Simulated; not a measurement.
# SnAu (Yuanjiangite) (P6_3/mmc): further runs

One crystal, SnAu (Yuanjiangite), is run at these levels: PBE; tasks: single point.

All numbers are computed with an electronic-structure code; they aren't measurements. Logs are shortened: lines on timing, memory, paths and dates and some standing lists are left out, and cuts for length are marked.

## 1. Starting point

The structure is hexagonal, space group P6_3/mmc (No. 194). The conventional cell has a = 4.314 Å, b = 4.314 Å, c = 5.512 Å, α = 90.00°, β = 90.00°, γ = 120.00°. Around Au (site symmetry -3m) lie 2 Au at 2.76 Å and 6 Sn at 2.85 Å. Sn (site symmetry -6m2) is surrounded by 6 Au at 2.85 Å.

## 2. Single point, PBE

input.yaml reads:

```yaml
crystal:
  lattice:
    - [4.314, 0.0, 0.0]
    - [-2.157, 3.7360335919, 0.0]
    - [0.0, 0.0, 5.512]
  atoms:
    - { symbol: Au, position: [0.0, 0.0, 0.5] }
    - { symbol: Au, position: [0.0, 0.0, 0.0] }
    - { symbol: Sn, position: [0.6666666667, 0.3333333333, 0.75] }
    - { symbol: Sn, position: [0.3333333333, 0.6666666667, 0.25] }
hamiltonian:
  xc: pbe
  pseudopotentials: { kind: paw }
kpoints:
  mp_grid: { grid: [7, 7, 5] }
scf:
  occupations: { method: gaussian, width: 0.014 }
output:
  forces: true
  stress: true
  eigenvalues: true
  write_density: true
  write_potential: true
  elf: true
  volumetric_format: npy
```

Potentials or basis: built-in PAW.

Run with:

```bash
dft run input.yaml --threads 2 --pin off --max-ram 5632MiB --backend cpu --events-out ev --progress --plain --runs-dir out
```

The log of the run:

```text
Warning: RAYON_NUM_THREADS=2 ignored (pool sized by the plan → 2); use --threads N
Engine: dft, x86_64-unknown-linux-gnu
Pseudopotentials: kind: paw
Pseudopotential: Au, paw, valence charge 19, recommended cutoff 420 eV (normal), Au.paw
Pseudopotential: Sn, paw, valence charge 14, recommended cutoff 420 eV (normal), Sn.paw
Functional definition: PBE
  parameter kappa = 0.804
  parameter beta = 0.06672455060314922
  exchange = pbe_x(kappa = kappa, mu = beta*pi^2/3)
  correlation = pbe_c(beta = beta)
Crystal: 4 atoms, lattice volume = 88.838 Å³
Basis set: ecut = 420 eV, 1753 PW (Γ), exchange–correlation on 60×60×80 points (8 copies of the dense FFT grid, shifted against one another)
Bands: 40, of which v1, the nominal top of the filled ones, is band 33 counted from 1 (32 counted from 0)
Symmetry: 24 space group operations
Space group: P63/mmc (ITA 194), of the structure as read, at distance tolerance 4.5e-5 Å
k-points: 24 of 245
Non-local potential: Au, projectors of the file, l = 0: 3, l = 1: 2, l = 2: 2, l = 3: 1
Non-local potential: Sn, projectors of the file, l = 0: 2, l = 1: 2, l = 2: 2, l = 3: 2
PAW form: soft (Blöchl's): semilocal exchange-correlation on the pseudo side does not see the compensation charge
PAW one-centre angular grid: Au, 590 points (default); XC on 64 Gauss nodes
PAW one-centre angular grid: Sn, 590 points (default); XC on 64 Gauss nodes
Initial density: superposition of atomic densities (neutral atoms: chi_scale 0, normalization atom), corrected by the library's trained network
Initial wavefunctions: pseudopotential atomic-orbital guess
Functional: x = pbe(κ = 0.804, μ = 0.2195149727645171), c = pbe(β = 0.06672455060314922)
SCF iter   1: F=—  HF=-38347.680582 eV  |F-HF|=—  |Δ(HF+E_count)|=         —  Δρ=1.84e-3  dr2=2.08e-3  ethr=1.77e-3  ⟨swp⟩=7.2  Hψ=3991  notcnv=0
preconditioner: auto → LDOS  [insulator: Δε(μ)=0.041 eV  Ē_g=15.799 eV  σ=0.014 eV  W_gap=0.83  n_scr=22 (ndim 8)  ℏωp=27.9 eV  f_vac=0.022  D(μ)=2.51/eV (n_scr^D=20)  ε∞_Penn≈4.1  β→1.0]
SCF iter   2: F=—  HF=-38347.681744 eV  |F-HF|=—  |Δ(HF+E_count)|=   1.16e-3  Δρ=8.26e-4  dr2=5.06e-4  ethr=3.15e-6  ⟨swp⟩=2.7  Hψ=2164  notcnv=0  defer=51
SCF iter   3: F=—  HF=-38347.681582 eV  |F-HF|=—  |Δ(HF+E_count)|=   1.63e-4  Δρ=2.28e-4  dr2=4.94e-5  ethr=7.67e-7  ⟨swp⟩=2.0  Hψ=1707  notcnv=0  defer=51
SCF iter   4: F=—  HF=-38347.681617 eV  |F-HF|=—  |Δ(HF+E_count)|=   3.56e-5  Δρ=6.06e-5  dr2=5.21e-6  ethr=7.48e-8  ⟨swp⟩=2.0  Hψ=1214  notcnv=0  defer=51
SCF iter   5: F=—  HF=-38347.681617 eV  |F-HF|=—  |Δ(HF+E_count)|=   6.53e-7  Δρ=3.02e-5  dr2=5.72e-7  ethr=7.89e-9  ⟨swp⟩=2.0  Hψ=1503  notcnv=0  defer=51
SCF iter   6: F=-38347.681616 eV  HF=-38347.681616 eV  |F-HF|=3.89e-8  |Δ(HF+E_count)|=   1.70e-7  Δρ=5.56e-6  dr2=4.38e-8  ethr=1.52e-10  ⟨swp⟩=13.4  Hψ=7147  notcnv=0
SCF 1 converged in 6 iterations: F = -38347.681616 eV  dr2 = 4.38e-8
SCF converged after 6 iterations
Free energy (F): -38347.681616 eV
Harris-Foulkes:  -38347.681616 eV  (|F-HF|=3.89e-8)
Internal energy: -38347.681364 eV  (E = F + TS)
E sigma→0 (E₀):  -38347.681490 eV
Entropy (-TS):   -0.000253 eV (-0.063 meV/atom)
Fermi energy:    14.635577 eV
--- Per-component energies (eV) ---
  E_band       = -730.311921
  E_kinetic    = 1585.623734
  E_local      = -6244.183015  (includes V_loc(G=0)·N_el)
  E_nonlocal   = 80.335070
  E_hartree    = 3014.051115
  E_xc         = -1223.261377
  E_vxc        = -745.624252  (∫ρ·V_xc dr)
  E_paw        = -27686.334257  (= ΣΔE_a)
  E_vpaw       = -1434.561398  (= ΣTr[D̂ρ^β])
  E_aug_tail   = 0.002737  (compensation charges beyond the density's cutoff)
  E_ewald      = -7873.915370
  E_smearing   = -0.000253  (= −TS)
  E_closure    = 0.000000  (closes the sum)
  Σ components = -38347.681616   (vs F -38347.681616, Δ=0.00e0)
--- Forces (eV/Å), atoms counted from 1 ---
  atom   1  Au     0.00000000     0.00000000    -0.00000000
  atom   2  Au    -0.00000000     0.00000000    -0.00000000
  atom   3  Sn    -0.00000000    -0.00000000    -0.00000000
  atom   4  Sn     0.00000000     0.00000000     0.00000000
  max |Σ_I F_I| component: 9.25e-18 eV/Å
--- Stress (GPa, compression-positive) ---
        5.901604       0.000000       0.000000
       -0.000000       5.901604       0.000000
        0.000000       0.000000       7.965632
  P = ⅓ Tr σ = 6.5896 GPa (65.896 kbar)
--- Band table (eV; the first three rows and the last of 24) ---
  k-point 0: bands = ["-91.6254", "-91.6173", "-43.1812", "-43.0560", "-43.0560", "-43.0382", "-43.0382", "-42.9845", "-6.9378", "-6.9378", "-6.9246", "-6.9246", "-6.9169", "-6.9169", "-6.8956", "-6.8779", "-6.8712", "-6.8712", "3.6596", "7.9062", "8.2575", "8.3990", "8.3990", "8.4441", "9.2351", "9.2351", "9.9306", "9.9306", "10.9067", "10.9067", "13.8653", "15.6078", "15.6078", "17.6338", "17.8355", "18.0971", "18.0971", "18.9221", "20.6520", "20.6520"]
  k-point 1: bands = ["-91.6247", "-91.6181", "-43.1626", "-43.0543", "-43.0543", "-43.0399", "-43.0399", "-43.0035", "-6.9371", "-6.9371", "-6.9260", "-6.9260", "-6.9121", "-6.9121", "-6.8937", "-6.8794", "-6.8754", "-6.8754", "3.8832", "6.8697", "8.1648", "8.5426", "8.5426", "9.3319", "9.3319", "9.5923", "9.8009", "9.8009", "10.6180", "10.6180", "13.6772", "16.0160", "16.0160", "17.1200", "18.0223", "18.0223", "18.1495", "19.0425", "20.5446", "20.5446"]
  k-point 2: bands = ["-91.6226", "-91.6201", "-43.1137", "-43.0530", "-43.0498", "-43.0498", "-43.0443", "-43.0443", "-6.9342", "-6.9342", "-6.9298", "-6.9298", "-6.9004", "-6.9004", "-6.8889", "-6.8865", "-6.8865", "-6.8834", "4.5325", "5.5537", "8.8696", "8.9352", "8.9352", "9.4317", "9.4317", "9.6115", "9.6115", "9.6732", "10.0629", "10.0629", "14.1989", "15.6469", "16.8975", "16.8975", "17.6726", "17.6726", "19.2773", "19.3309", "20.2689", "20.4508"]
  k-point 23: bands = ["-91.6226", "-91.6201", "-43.1137", "-43.0529", "-43.0503", "-43.0502", "-43.0448", "-43.0447", "-6.9259", "-6.9220", "-6.9188", "-6.9143", "-6.9130", "-6.9084", "-6.9064", "-6.8926", "-6.8680", "-6.8673", "6.4071", "6.4943", "8.3389", "8.8616", "8.8938", "9.3686", "9.3944", "9.8220", "9.8963", "9.9713", "10.0089", "10.2422", "11.2265", "11.6345", "12.5933", "13.0909", "18.4478", "19.5647", "20.2039", "20.5092", "21.6752", "22.3054"]
```

Wall time 2.7 s (2 threads of Intel Xeon Platinum 8259CL at 2.50GHz (Skylake/Cascade Lake), shared host); peak memory 0.46 GiB.

Results:

```yaml
Free_energy: -38347.6816 eV
Pressure: 6.6 GPa
Band_gap_on_the_k_mesh: none (metal or under the smearing width)
```

Spin-orbit coupling is left out, which matters for the levels of Au.

## 3. Single point, PBE

input.yaml: that of step 2 with these lines changed.

```diff
@@ -16,3 +16,3 @@
 scf:
-  occupations: { method: gaussian, width: 0.014 }
+  occupations: { method: gaussian, width: 0.015 }
 output:
@@ -21,5 +21 @@
   eigenvalues: true
-  write_density: true
-  write_potential: true
-  elf: true
-  volumetric_format: npy
```

Potentials or basis: built-in PAW.

Run with:

```bash
dft run input.yaml --threads 2 --pin off --max-ram 5632MiB --backend cpu --events-out ev --progress --plain --runs-dir out
```

Run time: 2 s. Hardware: 2 threads of Intel Xeon Platinum 8259CL at 2.50GHz (Skylake/Cascade Lake), shared host; peak memory 0.45 GiB.

It converged, with:

```yaml
Free_energy: -38347.6816 eV
Pressure: 6.6 GPa
Band_gap_on_the_k_mesh: none (metal or under the smearing width)
```

Stress tensor (GPa, compression positive):
```
5.90 0.00 0.00
0.00 5.90 0.00
0.00 0.00 7.96
```

Levels at points of the mesh, in eV from the Fermi level:
| k point | band 29 | band 30 | band 31 | band 32 | band 33 | band 34 | band 35 | band 36 | band 37 | band 38 |
| --- | --- | --- | --- | --- | --- | --- | --- | --- | --- | --- |
| (0.00, 0.00, 0.00) | -3.73 | -3.73 | -0.77 | 0.97 | 0.97 | 3.00 | 3.20 | 3.46 | 3.46 | 4.29 |
